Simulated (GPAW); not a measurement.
Wanted: an ASE script for a GPAW 26.7.0 run.

- Task: band structure
- Functional: SCAN
- Potentials or basis: GPAW PAW data sets (gpaw-data 1.2.1)
- Cutoff: 600 eV
- Basis: pw
- k mesh: 5 × 5 × 3
- Occupations: fermi-dirac, width 0.05 eV
- Spin: spin-orbit coupling, no magnetisation
- Maxiter: 150
- Band path: GMKGALHA,LM,KH
- Band points: 100
- spin axis theta (degrees): 0
- spin axis phi (degrees): 0
- Soc after scf: second variation without the xc potential

The structure of InAs lies in POSCAR:

```
InAs
1.0
    4.3113997005      0.0000000000      0.0000000000
   -2.1556998503      3.7337816665      0.0000000000
    0.0000000000      0.0000000000      7.0887855800
In As
2 2
Direct
    0.3333333333      0.6666666667      0.0005881400
    0.6666666667      0.3333333333      0.5005881400
    0.3333333333      0.6666666667      0.3749118600
    0.6666666667      0.3333333333      0.8749118600
```

Measurements of this composition are mostly on another form, of space group No. 216.

The input as run:

run.py

```python
import numpy as np
from ase.dft.bandgap import bandgap
from ase.io import read, write
from ase.units import GPa
from gpaw import GPAW, PW
from gpaw.spinorbit import soc_eigenstates

atoms = read('POSCAR')

calc = GPAW(mode=PW(600),
            xc='MGGA_X_SCAN+MGGA_C_SCAN',
            kpts={'size': (5, 5, 3), 'gamma': True},
            occupations={'name': 'fermi-dirac', 'width': 0.05},
            nbands=31,
            convergence={'density': 1e-05, 'energy': 1e-05},
            maxiter=150,
            txt='gpaw.txt')
atoms.calc = calc
energy = atoms.get_potential_energy()
forces = atoms.get_forces()
stress = atoms.get_stress()
calc.write('gs.gpw')
write('result.traj', atoms)
print(f'Energy: {energy:.6f} eV')
print('Forces (eV/A):')
print(forces.round(4))
print('Stress (GPa):', (stress / GPa).round(3))
print('Fermi level:', round(calc.get_fermi_level(), 4), 'eV')
print(f'Gap: {bandgap(calc)[0]:.4f} eV, direct: {bandgap(calc, direct=True)[0]:.4f} eV')

path = atoms.cell.bandpath('GMKGALHA,LM,KH', npoints=100, eps=1e-4)
bs_calc = calc.fixed_density(kpts=path, symmetry='off', nbands=52,
                             convergence={'bands': 'CBM+6.0', 'eigenstates': 1e-6}, txt='bands.txt')
bs = bs_calc.band_structure()
bs.write('bs.json')
print(f'Gap on the path: {bandgap(bs_calc)[0]:.4f} eV')

soc = soc_eigenstates(bs_calc, theta=0, phi=0, ignore_xc_potential=True)
np.savetxt('soc_bands.dat', soc.eigenvalues(), fmt='%.4f')
mesh = soc_eigenstates('gs.gpw', theta=0, phi=0, ignore_xc_potential=True)
np.savetxt('soc_mesh.dat', mesh.eigenvalues(), fmt='%.4f')
print('Fermi level with spin-orbit coupling:', round(mesh.fermi_level, 4), 'eV')
```

Potentials or basis: GPAW PAW data sets (gpaw-data 1.2.1), pw.

Command:

```bash
$ OMP_NUM_THREADS=1 python run.py
```

It gave:

The pressure is -0.6 GPa and the largest force is 0.028 eV/Å. The band gap on the k mesh is 0.05 eV, direct. The band gap along the path is 0.02 eV, indirect (least direct gap 0.05 eV).

Caveat: spin-orbit coupling was added after a scalar SCF, so levels and gaps hold it while energy, forces, pressure and moments don't; this program's spin-orbit splittings come out too wide for heavy elements; the PAW data sets were made with another functional, which shifts forces and pressure a little.

Run time: 18 min on 1 thread of Arm Neoverse N1, on a shared host, peak memory 0.82 GiB.
